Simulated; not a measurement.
Method: DFT PBE, scalar-relativistic, plane waves, PAW. All cells share a 420 eV cutoff and Γ-centred k meshes spaced at most about 0.3 Å⁻¹ (2π included). No spin polarisation.

Temperature and zero-point effects are left out.

Two relaxed structures of SnCl2:

A.

```
CELL_PARAMETERS angstrom
6.81767 0.00000 0.00000
0.00000 6.81767 0.00000
0.00000 0.00000 4.04667
ATOMIC_POSITIONS crystal
Sn 0.00000 0.00000 0.50000
Sn 0.50000 0.50000 0.50000
Cl 0.26044 0.76044 0.16251
Cl 0.73956 0.23956 0.16251
Cl 0.76044 0.73956 0.83749
Cl 0.23956 0.26044 0.83749
```

B.

```
CELL_PARAMETERS angstrom
4.89272 0.00000 0.00000
0.00000 7.01566 0.00000
0.00000 0.00000 5.43189
ATOMIC_POSITIONS crystal
Sn 0.00000 0.00000 0.85252
Sn 0.50000 0.50000 0.14748
Cl 0.00000 0.75203 0.23074
Cl 0.00000 0.24797 0.23074
Cl 0.50000 0.25203 0.76926
Cl 0.50000 0.74797 0.76926
```

**Question.** Which form is favoured at zero pressure, and by what margin per atom?

**Answer.** B is lower, by 95 meV/atom. A has space group P-42_1m (No. 113), 31.3 Å³/atom and a gap of 0.73 eV on its mesh; B has space group Pmmn (No. 59), 31.1 Å³/atom and a gap of 2.99 eV. Counting Cl atoms around Sn (those within 1.25 times the shortest such distance or 1.15 times the sum of covalent radii, 1.27 where that leaves under three; a plus sign parts nearer from farther groups), A has Sn 4 and B has Sn 2+4. Both come from invented guesses. The lowest form computed isn't among them: it has space group Pnma (No. 62), 30.7 Å³/atom, is reached from a cell as deposited in COD and lies 30 meV/atom below the best shown. Checks on A: imaginary modes on a 1×1×2 q mesh (to 93i cm⁻¹).

Weakly bound directions are ill-defined at this level, which has no dispersion term (P-42_1m, Pmmn), and this can change margins and order among such cells. Kohn–Sham gaps at this level usually fall short of measured ones. Cells relaxed within their symmetry can be saddle points. Some structure types and database cells were kept out of the candidates from the start, so a known form may be missing.
